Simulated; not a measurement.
A plane-wave DFT run (scalar-relativistic PAW potentials unless the input names others): input and command.

```yaml
crystal:
  lattice:
    - [-3.0553783252, 3.0553783252, 3.0553783252]
    - [3.0553783252, -3.0553783252, 3.0553783252]
    - [3.0553783252, 3.0553783252, -3.0553783252]
  atoms:
    - { symbol: Cs, position: [0.0, 0.0, 0.0] }
basis:
  ecutwfc: 420
kpoints:
  mp_grid: { grid: [10, 10, 10] }
hamiltonian:
  xc: gga
scf:
  occupations: { method: gaussian, width: 0.1 }
  max_iter: 80
output:
  forces: true
  eigenvalues: true
  stress: true
relax:
  adjacent_minimum: "off"
  f_tol: 0.01
  max_steps: 60
  cell: { stress_tol: 0.1 }
```

```bash
dft run input.yaml --threads 1 --pin off --max-ram 2560MiB --backend cpu --events-out ev --progress --plain --runs-dir out
```

Q: What will the program do with this input?

A: The program refuses it, because of an unknown functional (hamiltonian.xc: "pbe" → "gga"). With the sound run's settings it is accepted.

Abridged log:
```
Error: YAML parse error: error: line 13 column 7: hamiltonian.xc: unknown variant `gga`, expected one of `lda`, `lda-pw`, `pw92`, `pbe`, `pbesol`, `rpbe`, `revpbe`, `blyp`, `pbe0`, `revpbe0`, `b3lyp`, `b3lyp5`, `hse06`, `wpbeh`, `hiss`, `lc_wpbe`, `cam_b3lyp`, `hf`, `r2scan`, `r2scanh`, `r2scan0`, `r2scan50`
  --> <input>:13:7
   |
11 |   mp_grid: { grid: [10, 10, 10] }
12 | hamiltonian:
13 |   xc: gga
   |       ^ hamiltonian.xc: unknown variant `gga`, expected one of `lda`, `lda-pw`, `pw92`, `pbe`, `pbesol`, `rpbe`, `revpbe`, `blyp`, `pbe0`, `revpbe0`, `b3lyp`, `b3lyp5`, `hse06`, `wpbeh`, `hiss`, `lc_wpbe`, `cam_b3lyp`, `hf`, `r2scan`, `r2scanh`, `r2scan0`, `r2scan50`
14 | scf:
15 |   occupations: { method: gaussian, width: 0.1 }
   |
```